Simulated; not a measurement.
ZnAs polymorphs, one row open

The calculation used an electronic-structure code, DFT PBE, scalar-relativistic, plane waves, PAW. Settings: cutoff 420 eV, Γ-centred meshes spaced at most about 0.3 Å⁻¹, and about 0.25 Å⁻¹ or finer for metals (2π included), Gaussian smearing. No spin polarisation.

These are static total energies at zero pressure. Rows are sorted by volume; energies count from the lowest form computed. Coordination counts As atoms around Zn (those within 1.25 times the shortest such distance or 1.15 times the sum of covalent radii, 1.27 where that leaves under three; the shortest distance is added where it exceeds 1.18 times the sum of covalent radii).

```
row                          form    source  atoms     coordination  V (Å³/atom)  gap on mesh (eV)  ΔE (meV/atom)
  1  caesium chloride type, Pm-3m  invented      2  Zn 8 from 2.8 Å         17.8                 0            416
  2                        P6/mmm  invented      2             Zn 2         18.5                 0              ?
  3                          Pnma  invented      8             Zn 5         18.5                 0            197
  4                          Immm  invented      4             Zn 6         19.3                 0            314
  5                          Pbca       COD     16             Zn 4         20.1              0.39              0
```

The cell of row 2:

Space group P6/mmm (No. 191). a = 2.851 Å, b = 2.851 Å, c = 5.244 Å, α = 90.00°, β = 90.00°, γ = 120.00°
```csv
atom,site,symmetry,x,y,z
Zn,1b,6/mmm,0.0000,0.0000,0.5000
As,1a,6/mmm,0.0000,0.0000,0.0000
```

Task: Estimate the missing energy, and say where the row ranks.

Result: 0.33 eV/atom, which puts it above row 4 and below row 1. Counting As atoms around Zn, row 2 has Zn 2 and the lowest form (row 5) has Zn 4. The lowest form (row 5) holds As–As pairs (shortest 2.46 Å); in row 2 the shortest As–As distance is 2.85 Å, near bonding range too.

The lowest form is a structure that the Crystallography Open Database (COD) lists.

The k mesh leaves some 4 meV/atom of noise in the energy of each metallic cell. Kohn–Sham gaps at this level usually fall short of measured ones. In P6/mmm, Pm-3m an odd number of electrons in the primitive cell allows no gap without spin; a larger cell or a magnetic state could open one. Cells relaxed within their symmetry can be saddle points. Some candidate types were left out of the draw beforehand, so a known form may be missing.
